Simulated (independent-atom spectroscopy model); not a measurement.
Simulated microprobe data: single-scattering Monte Carlo (8000 tracks, Dirac elastic cross sections, Joy-Luo stopping), k-ratios against notional pure-element standards, absorption on the way out, no fluorescence or Coster-Kronig feeding. H to Be give no line.

**Question.** At 10 keV and take-off angle 40° a compound of density 14.415 g/cm³ gives the k-ratios V Kα 0.254, Ir Mα 0.734. It holds only these elements. What is its simplest formula?

**Answer.** The composition follows by iterating the matrix correction: VIr, with mass fractions V 21.0 %, Ir 79.0 %. The matrix corrections, mass fraction over k-ratio, are V 0.82, Ir 1.08; the escaping fractions of the generated X-rays are V 0.95, Ir 0.86.

Run: 0.39 s of CPU time on 1 thread of Intel(R) Xeon(R) Processor @ 2.60GHz (shared host), peak memory 0.87 GiB. The time includes the standards where they had not yet been cached.
